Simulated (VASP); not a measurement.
# Zr2O3 (a cell with a defect) (Cubic zirconia) in VASP: notebook

Runs on Zr2O3 (a cell with a defect) (Cubic zirconia). Level: PBEsol. Tasks: single point.

All numbers are computed with VASP 6.6.1; they aren't measurements. Logs are shortened: lines on timing, memory, paths and dates and some standing lists are left out, and cuts for length are marked.

## Step 1: The structure

The cell holds a defect, 5 atoms: a = 7.170 Å, b = 3.585 Å, c = 3.585 Å, α = 60.00°, β = 60.00°, γ = 60.00°.

## Step 2: Single point, PBEsol

INCAR reads:

```
ALGO = Normal
EDIFF = 1E-6
ENCUT = 520
GGA = PS
ISIF = 2
ISMEAR = 0
LASPH = True
LCHARG = False
LREAL = False
LWAVE = False
NBANDS = 29
NELM = 100
PREC = Accurate
SIGMA = 0.1
```

KPOINTS reads:

```
k-points
0
Gamma
  5 5 5
```

POSCAR reads:

```
Zr2O3
1.0
    0.0000000000      5.0700000000      5.0700000000
    2.5350000000      0.0000000000      2.5350000000
    2.5350000000      2.5350000000      0.0000000000
Zr O
2 3
Direct
    0.0000000000      0.0000000000      0.0000000000
    0.5000000000      0.0000000000      0.0000000000
    0.3750000000      0.7500000000      0.7500000000
    0.6250000000      0.2500000000      0.2500000000
    1.1180050296      0.3556786982      0.3556786982
```

Potentials or basis: VASP PAW PBE potentials, release 64 (Zr_sv, O).

On the command line:

```sh
cat potpaw_PBE.64/Zr_sv/POTCAR potpaw_PBE.64/O/POTCAR > POTCAR
mpirun -np 1 vasp_std > vasp.out
```

OUTCAR:

```text
EDIFF = 1E-6
   ENCUT = 520
   GGA = PS
   ISIF = 2
   ISMEAR = 0
   LASPH = True
   LREAL = False
   NELM = 100
   PREC = Accurate

 ion  position               nearest neighbor table
   1  0.000  0.000  0.000-   5 1.96   5 1.96   3 2.20   4 2.20   5 2.78   2 3.59   2 3.59   2 3.59
                             2 3.59   2 3.59   2 3.59
   2  0.500  0.000  0.000-   3 2.20   3 2.20   3 2.20   4 2.20   4 2.20   4 2.20   5 2.32   1 3.59
                             1 3.59   1 3.59   1 3.59   1 3.59   1 3.59
   3  0.375  0.750  0.750-   1 2.20   2 2.20   2 2.20   2 2.20
   4  0.625  0.250  0.250-   2 2.20   2 2.20   1 2.20   2 2.20
   5  0.118  0.356  0.356-   1 1.96   1 1.96   2 2.32   1 2.78

  LATTYP: Found a trigonal (rhomboedric) cell.
 ALAT       =     6.2094564980
 COS(alpha) =     0.8333333333

  Lattice vectors:

 A1 = (   2.5350000000,  -2.5350000000,  -5.0700000000)
 A2 = (   5.0700000000,  -2.5350000000,  -2.5350000000)
 A3 = (   2.5350000000,  -5.0700000000,  -2.5350000000)

Analysis of symmetry for initial positions (statically):
=====================================================================
 Subroutine PRICEL returns:
 Original cell was already a primitive cell.

 Routine SETGRP: Setting up the symmetry group for a
 trigonal (rhombohedral) supercell.

 Subroutine GETGRP returns: Found  2 space group operations
 (whereof  2 operations were pure point group operations)
 out of a pool of 12 trial point group operations.

The static configuration has the point symmetry C_1h.

Analysis of symmetry for dynamics (positions and initial velocities):
=====================================================================
 Subroutine PRICEL returns:
 Original cell was already a primitive cell.

 Routine SETGRP: Setting up the symmetry group for a
 trigonal (rhombohedral) supercell.

 Subroutine GETGRP returns: Found  2 space group operations
 (whereof  2 operations were pure point group operations)
 out of a pool of 12 trial point group operations.

The dynamic configuration has the point symmetry C_1h.

 Subroutine INISYM returns: Found  2 space group operations
 (whereof  2 operations are pure point group operations),
 and found     1 'primitive' translations

----------------------------------------------------------------------------------------

                                     Primitive cell

  volume of cell :      65.1619

  direct lattice vectors                    reciprocal lattice vectors
     0.000000000  5.070000000  5.070000000    -0.098619329  0.098619329  0.098619329
     2.535000000  0.000000000  2.535000000     0.197238659 -0.197238659  0.197238659
     2.535000000  2.535000000  0.000000000     0.197238659  0.197238659 -0.197238659

  length of vectors
     7.170062761  3.585031381  3.585031381     0.170813689  0.341627378  0.341627378

  position of ions in fractional coordinates (direct lattice)
     0.000000000  0.000000000  0.000000000
     0.500000000  0.000000000  0.000000000
     0.375000000  0.750000000  0.750000000
     0.625000000  0.250000000  0.250000000
     0.118005030  0.355678698  0.355678698

  ion indices of the primitive-cell ions
   primitive index   ion index
                 1           1
                 2           2
                 3           3
                 4           4
                 5           5

----------------------------------------------------------------------------------------

 KPOINTS: k-points

Automatic generation of k-mesh.
 Grid dimensions read from file:
 generate k-points for:    5    5    5

 Generating k-lattice:

  Cartesian coordinates                     Fractional coordinates (reciprocal lattice)
    -0.019723866  0.019723866  0.019723866     0.200000000  0.000000000  0.000000000
     0.039447732 -0.039447732  0.039447732     0.000000000  0.200000000  0.000000000
     0.039447732  0.039447732 -0.039447732     0.000000000  0.000000000  0.200000000

  Length of vectors
     0.034162738  0.068325476  0.068325476

  Shift w.r.t. Gamma in fractional coordinates (k-lattice)
     0.000000000  0.000000000  0.000000000

 Subroutine IBZKPT returns following result:
 ===========================================

 Found     39 irreducible k-points:

 Following reciprocal coordinates:
            Coordinates               Weight
  0.000000  0.000000  0.000000      1.000000
  0.200000  0.000000  0.000000      2.000000
  0.400000  0.000000  0.000000      2.000000
  0.000000  0.200000  0.000000      4.000000
  0.400000  0.200000  0.200000      2.000000
  0.200000  0.200000  0.000000      4.000000
[... 16 lines left out ...]
  0.000000  0.400000  0.400000      2.000000
  0.000000  0.400000  0.200000      4.000000
 [... further k-points ...]
   k-points           NKPTS =     39   k-points in BZ     NKDIM =     39   number of bands    NBANDS=     29
   number of dos      NEDOS =    301   number of ions     NIONS =      5
   total plane-waves  NPLWV =  42336
   dimension x,y,z NGX =    54 NGY =   28 NGZ =   28
   dimension x,y,z NGXF=   108 NGYF=   56 NGZF=   56
   ions per type =               2   3
   NGX,Y,Z   is equivalent  to a cutoff of  12.52, 12.98, 12.98 a.u.
   NGXF,Y,Z  is equivalent  to a cutoff of  25.04, 25.97, 25.97 a.u.
 SYSTEM =  unknown system
   PREC   = accura    normal or accurate (medium, high low for compatibility)
   ISTART =      0    job   : 0-new  1-cont  2-samecut
   ICHARG =      2    charge: 1-file 2-atom 10-const
   ISPIN  =      1    spin polarized calculation?
   LNONCOLLINEAR =      F non collinear calculations
   LSORBIT =      F    spin-orbit coupling
   LASPH  =      T    aspherical Exc in radial PAW
   ENCUT  =  520.0 eV  38.22 Ry    6.18 a.u.  13.33  6.67  6.67*2*pi/ulx,y,z
   NELM   =    100;   NELMIN=  2; NELMDL= -5     # of ELM steps
   EDIFF  = 0.1E-05   stopping-criterion for ELM
   LREAL  =      F    real-space projection
   EDIFFG = 0.1E-04   stopping-criterion for IOM
   NSW    =      0    number of steps for IOM
   IBRION =     -1    ionic relax: 0-MD 1-quasi-New 2-CG
   NFREE  =      0    steps in history (QN), initial steepest desc. (CG)
   ISIF   =      2    stress and relaxation
   ISYM   =      2    0-nonsym 1-usesym 2-fastsym
   POTIM  = 0.5000    time-step for ionic-motion
   TEBEG  =    0.0;   TEEND  =   0.0 temperature during run
   PSTRESS=    0.0 pullay stress
   NELECT =      42.0000    total number of electrons
   NUPDOWN=      -1.0000    fix difference up-down
   EMIN   =  10.00;   EMAX   =-10.00  energy-range for DOS
   EFERMI =   0.00;   METHOD = LEGACY
   ISMEAR =     0;   SIGMA  =   0.10  broadening in eV -4-tet -1-fermi 0-gaus
   EFERMI_NEDOS =   21; number of points for ismear=-14 and -15
   IALGO  =     38    algorithm
   IMIX   =      4    mixing-type and parameters
     AMIX     =   0.40;   BMIX     =  1.00
     AMIX_MAG =   1.60;   BMIX_MAG =  1.00
  volume/ion in A,a.u.               =      13.03        87.95
  Fermi-wavevector in a.u.,A,eV,Ry     =   1.414143  2.672343 27.208933  1.999800
  Thomas-Fermi vector in A             =   2.535716
   LORBIT       =      0    0 simple, 1 ext, 2 COOP (PROOUT), +10 PAW based schemes
   GGA     = PS    functional components
   LHFCALC =     F    Hartree Fock is set to
   AEXX    =    0.0000 exact exchange contribution
   IVDW    =     0    specifies the selected vdW correction
   LEPSILON=     F    determine dielectric tensor
   LRPA    =     F    only Hartree local field effects (RPA)
 non-spin polarized calculation
 Gauss-broadening in eV      SIGMA  =   0.10
  energy-cutoff  :      520.00
  volume of cell :       65.16
 maximum number of plane-waves:      1779
 NGX is ok and might be reduce to    54
   NGX = 27   NGY = 13   NGZ = 13

 number of electron      41.9999996 magnetization

 Free energy of the ion-electron system (eV)
  ---------------------------------------------------
  ext. energy  EPLUGINS =         0.00000000
  ---------------------------------------------------
  free energy    TOTEN  =       -48.13784224 eV

  energy without entropy =      -48.13769829  energy(sigma->0) =      -48.13777027

 E-fermi :   9.1331     XC(G=0): -11.5151

 val. band max:        8.9528833879   @ k =  -0.4000  -0.4000   0.4000
 cond. band min:       9.3176270158   @ k =   0.0000   0.4000   0.0000
 fundamental gap:      0.3647436280
 Fermi energy:         9.1330699327

 k-point     1 :       0.0000    0.0000    0.0000
  band No.  band energies     occupation
      1     -41.5412      2.00000
      2     -40.7190      2.00000
      3     -19.8096      2.00000
      4     -19.5065      2.00000
      5     -19.4709      2.00000
      6     -18.9409      2.00000
[... 21 lines left out ...]
     28      13.8827      0.00000
     29      14.4372      0.00000

 k-point     2 :       0.2000    0.0000    0.0000
  band No.  band energies     occupation
      1     -41.5410      2.00000
      2     -40.7192      2.00000
      3     -19.7700      2.00000
      4     -19.5058      2.00000
      5     -19.4705      2.00000
      6     -18.9938      2.00000
[... 21 lines left out ...]
     28      13.9966      0.00000
     29      14.6044      0.00000

 k-point     3 :       0.4000    0.0000    0.0000
  band No.  band energies     occupation
      1     -41.5406      2.00000
      2     -40.7196      2.00000
      3     -19.6922      2.00000
      4     -19.5046      2.00000
      5     -19.4701      2.00000
      6     -19.0926      2.00000
[... 21 lines left out ...]
     28      14.2174      0.00000
     29      14.6403      0.00000

 k-point     4 :       0.0000    0.2000    0.0000
  band No.  band energies     occupation
      1     -41.5291      2.00000
      2     -40.7071      2.00000
      3     -19.7728      2.00000
      4     -19.6986      2.00000
      5     -19.5136      2.00000
      6     -19.2153      2.00000
[... 597 lines left out ...]
     28      12.8222      0.00000
     29      13.8222      0.00000

 k-point    23 :       0.0000    0.4000    0.4000
  band No.  band energies     occupation
      1     -41.5095      2.00000
      2     -40.6973      2.00000
      3     -20.0909      2.00000
      4     -19.5935      2.00000
      5     -19.5888      2.00000
      6     -18.9949      2.00000
[... 21 lines left out ...]
     28      13.7334      0.00000
     29      13.8521      0.00000

 k-point    24 :       0.0000    0.4000    0.2000
  band No.  band energies     occupation
      1     -41.5132      2.00000
      2     -40.6964      2.00000
      3     -19.9654      2.00000
      4     -19.6659      2.00000
      5     -19.6021      2.00000
      6     -19.2374      2.00000
[... 21 lines left out ...]
     28      13.2002      0.00000
     29      13.6488      0.00000

 [... further k-points ...]

------------------------ aborting loop because EDIFF is reached ----------------------------------------

  FORCE on cell =-STRESS in cart. coord.  units (eV):
  Direction    XX          YY          ZZ          XY          YZ          ZX
  --------------------------------------------------------------------------------------
  -------------------------------------------------------------------------------------
  Total       -1.3224117      1.7019698      1.7019698     -0.8920115     -2.5617347     -0.8920119
  in kB      -32.5149718     41.8474070     41.8474070    -21.9324509    -62.9869890    -21.9324612
  external PRESSURE =      17.0599474 kB  Pullay stress =       0.0000000 kB

 VOLUME and BASIS-vectors are now :
 -----------------------------------------------------------------------------
  energy-cutoff  :      520.00
  volume of cell :       65.16
      direct lattice vectors                 reciprocal lattice vectors
     0.000000000  5.070000000  5.070000000    -0.098619329  0.098619329  0.098619329
     2.535000000  0.000000000  2.535000000     0.197238659 -0.197238659  0.197238659
     2.535000000  2.535000000  0.000000000     0.197238659  0.197238659 -0.197238659

 POSITION                                       TOTAL-FORCE (eV/Angst)
 -----------------------------------------------------------------------------------
      0.00000      0.00000      0.00000         1.271212     -0.523166     -0.523166
      0.00000      2.53500      2.53500         0.352941      0.279745      0.279745
      3.80250      3.80250      3.80250         0.012422      0.479836      0.479836
      1.26750      3.80250      3.80250        -0.330296      0.434553      0.434553
      1.80329      1.49993      1.49993        -1.306280     -0.670967     -0.670967
 -----------------------------------------------------------------------------------
    total drift:                               -0.000031      0.000167      0.000167

  FREE ENERGIE OF THE ION-ELECTRON SYSTEM (eV)
  ---------------------------------------------------
  free  energy   TOTEN  =       -48.1378422393 eV

  energy  without entropy=      -48.1376982941  energy(sigma->0) =      -48.13777027
```

It took 60 s on 1 thread of Intel Xeon Platinum 8488C (Sapphire Rapids), shared host; peak memory 0.21 GiB.

Results:

| Property | Result |
| --- | --- |
| Free energy | -48.1378 eV |
| Pressure | 1.7 GPa |
| Largest force | 1.615 eV/Å |
| Band gap on the k mesh | 0.36 eV, indirect (least direct gap 0.68 eV) |

Forces in eV/Å, atoms in the order of the input:
```
Zr   1.271 -0.523 -0.523
Zr   0.353  0.280  0.280
O    0.012  0.480  0.480
O   -0.330  0.435  0.435
O   -1.306 -0.671 -0.671
```

Stress tensor (GPa, compression positive):
```
-3.25 -2.19 -2.19
-2.19  4.18 -6.30
-2.19 -6.30  4.18
```

Levels at points of the mesh, in eV from the valence-band top:
```
           k point  band 18  band 19  band 20  band 21  band 22  band 23  band 24  band 25
(0.00, 0.00, 0.00)    -4.00    -3.87    -3.75    -1.54     0.38     0.72     1.10     2.09
```

Caveat: the k mesh is coarse (spacing up to 0.43 Å⁻¹), so the values aren't converged; the PAW data sets were made with another functional, which shifts forces and pressure a little.

## Step 3: Single point, PBEsol

INCAR reads:

```
PREC = Accurate
ENCUT = 520
EDIFF = 1E-6
ISMEAR = 0
SIGMA = 0.1
LREAL = False
LASPH = True
NELM = 100
ALGO = Normal
ISIF = 2
LWAVE = False
LCHARG = False
GGA = PS
NBANDS = 29
```

KPOINTS reads:

```
Automatic mesh
0
Gamma
  5 5 5
```

POSCAR, as its differences from that of step 2:

```diff
@@ -12,2 +12,2 @@
     0.6250000000      0.2500000000      0.2500000000
-    1.1180050296      0.3556786982      0.3556786982
+    1.0962647929      0.2691568047      0.2691568047
```

Potentials or basis: VASP PAW PBE potentials, release 64 (Zr_sv, O).

On the command line:

```sh
cat potpaw_PBE.64/Zr_sv/POTCAR potpaw_PBE.64/O/POTCAR > POTCAR
mpirun -np 1 vasp_std > vasp.out
```

Wall time 32 s (1 thread of Intel Xeon Platinum 8488C (Sapphire Rapids), shared host); peak memory 0.19 GiB.

Results (log left out):

- Free energy: -48.7191 eV
- Pressure: -4.8 GPa
- Largest force: 0.837 eV/Å
- Band gap on the k mesh: 0.17 eV, indirect (least direct gap 0.42 eV)

Forces on the atoms (eV/Å):
```
Zr   0.483 -0.483 -0.483
Zr  -0.401  0.401  0.401
O    0.269 -0.269 -0.269
O   -0.349  0.349  0.349
O   -0.003  0.003  0.003
```

Stress tensor (GPa, compression positive):
```
-4.84  0.15  0.15
 0.15 -4.84 -0.15
 0.15 -0.15 -4.84
```

Levels at points of the mesh, in eV from the valence-band top:
```csv
k point,band 18,band 19,band 20,band 21,band 22,band 23,band 24,band 25
"(0.00, 0.00, 0.00)",-4.57,-4.45,-4.45,-1.11,0.36,0.36,1.15,1.15
```

Caveat: the k mesh is coarse (spacing up to 0.43 Å⁻¹), so the values aren't converged; the PAW data sets were made with another functional, which shifts forces and pressure a little.
